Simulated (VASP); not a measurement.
# HfTeS under changes of volume

One of the cells (28.316 Å³/atom); the others are scaled copies at fixed shape and fractional positions:

```
Hf Te S
1.0
     3.84065    0.00000    0.00000
    -1.92033    3.32610    0.00000
     0.00000    0.00000    6.64987
Hf Te S
1 1 1
Direct
  0.33333 0.66667 0.02986
  0.00000 0.00000 0.74743
  0.66667 0.33333 0.22271
```

The cell comes from a database or a generator and needn't be the stable form of this composition.

- Program: VASP 6.6.1
- Functional: PBEsol
- Potentials or basis: VASP PAW PBE potentials, release 64 (Hf_pv, Te, S)
- Cutoff: 520 eV
- k mesh: 8 × 8 × 4
- Occupations: fermi-dirac, width 0.05 eV
- Spin: no spin polarisation

```csv
volume (Å³/atom),energy over the lowest point (meV/atom),pressure (GPa),largest force (eV/Å)
26.095,6.61,2.7,0.854
26.650,0.37,0.9,0.568
27.206,0.00,-0.7,0.300
28.316,14.55,-3.4,0.307
28.871,28.47,-4.6,0.487
29.426,?,?,?
```

Problem. What does the run at 29.426 Å³/atom give?

Solution. Energy over the lowest point 46.23 meV/atom; pressure -5.7 GPa; largest force 0.656 eV/Å.

Worked out: A Birch-Murnaghan fit of order 3 (a polynomial in V^(-2/3)) to the other rows has its minimum at 26.96 Å³/atom with B0 = V·E''(V) = 77 GPa and B' = 4.1 at fixed shape and positions, which overstates the stiffness. It gives 46.23 meV/atom at 29.426 Å³/atom, against the run's 46.23, and -dE/dV = -5.6 GPa, against -5.7.

Energies are extrapolated to zero smearing.

Caveats: the PAW data sets were made with another functional, which shifts forces and pressure a little; this functional lacks dispersion, which binds the layers, so the pressure and a relaxed spacing across them are unreliable.

Timing: 6 timed runs behind this (PBEsol equation of state; inputs of 3 atoms) took 34 to 52 s of wall time each (median 47 s), on one MPI rank of Intel Xeon Platinum 8259CL (Skylake/Cascade Lake). Launch command: `mpirun -np 1 vasp_std > vasp.out`. The hosts were shared with other jobs, which can slow a run.
